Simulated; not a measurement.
The system is Te2W.

```
W Te
1.0
     3.49600    0.00000    0.00000
     0.00000    6.28200    0.00000
     0.00000    0.00000   14.07000
W Te
4 8
Direct
  0.00000 0.90050 0.50000
  0.50000 0.09950 0.00000
  0.50000 0.54140 0.51490
  0.00000 0.45860 0.01490
  0.50000 0.80020 0.36000
  0.00000 0.19980 0.86000
  0.00000 0.85170 0.11070
  0.50000 0.14830 0.61070
  0.50000 0.35590 0.15510
  0.00000 0.64410 0.65510
  0.00000 0.29410 0.40350
  0.50000 0.70590 0.90350
```

```yaml
Program: an electronic-structure code
Task: relaxation of cell and atoms
Functional: BLYP
Potentials_or_basis: built-in PAW
Cutoff: "420 eV (not typed: the program's choice for these potentials)"
k_mesh: 8 × 5 × 2
Occupations: fermi-dirac, width 0.05 eV
Spin: no spin polarisation
```

At the start: volume 25.75 Å³/atom.

How do energy, volume and symmetry change on relaxing?

It ends after 21 steps and the volume is 39.85 Å³/atom (+54.8 %); space group Pmn2_1 (No. 31, to 0.05 Å).

The path:
```tsv
step	energy change (eV)	largest force (eV/Å)	volume (Å³)
1	0.0000	0.6050	309.00
2	-0.5241	1.0261	350.36
3	-0.8920	0.3925	364.28
4	-1.0006	0.0942	366.43
5	-1.0366	0.0440	380.27
6	-1.0367	0.0194	381.08
7	-1.0372	0.0076	381.01
8	-1.0751	0.0074	381.01
9	-1.0967	0.0186	389.97
10	-1.1222	0.0461	406.53
11	-1.1373	0.0110	422.80
12	-1.1384	0.0178	432.33
13	-1.1388	0.0018	430.30
14	-1.1522	0.0019	430.30
15	-1.1596	0.0050	442.96
16	-1.1651	0.0838	458.87
17	-1.1686	0.0131	467.03
18	-1.1694	0.0194	475.09
19	-1.1694	0.0003	477.54
20	-1.1693	0.0011	478.25
21	-1.1778	0.0011	478.25
```

Final structure:
```cif
data_structure
_symmetry_space_group_name_H-M 'P 1'
_symmetry_Int_Tables_number 1
_cell_length_a 3.6251
_cell_length_b 6.4409
_cell_length_c 20.4833
_cell_angle_alpha 90.000
_cell_angle_beta 90.000
_cell_angle_gamma 90.000
_cell_volume 478.25
loop_
_atom_site_label
_atom_site_type_symbol
_atom_site_fract_x
_atom_site_fract_y
_atom_site_fract_z
_atom_site_occupancy
W1 W 0.00000 0.90767 0.50227 1
W2 W 0.50000 0.09233 0.00227 1
W3 W 0.50000 0.55314 0.51247 1
W4 W 0.00000 0.44686 0.01247 1
Te1 Te 0.50000 0.81390 0.40500 1
Te2 Te 0.00000 0.18610 0.90500 1
Te3 Te 0.00000 0.84591 0.07980 1
Te4 Te 0.50000 0.15409 0.57980 1
Te5 Te 0.50000 0.35309 0.10973 1
Te6 Te 0.00000 0.64691 0.60973 1
Te7 Te 0.00000 0.30673 0.43493 1
Te8 Te 0.50000 0.69327 0.93493 1
```

Caveat: the volume moved by over 15 %; the plane-wave basis is chosen anew once the cell has moved, so the energies of steps on either side of that aren't comparable; this functional lacks dispersion, which binds the layers, so the pressure and a relaxed spacing across them are unreliable, and here the layers came unbound; the volume moved by +55 % from the deposited cell, more than functionals usually miss; the PAW data sets come from PBE, with cores solved anew for the run's functional, which leaves a small shift of forces and pressure.

Timing: the BLYP cell relaxation behind this (12 atoms in its input) took 19 min of wall time on 4 threads of Intel Xeon at 2.7 GHz, with a peak memory of 2.2 GiB. Command: `dft run input.yaml --threads 4 --pin off --max-ram 11264MiB --backend cpu --events-out ev --progress --plain --runs-dir out`. The host was shared, and the program was a development build.
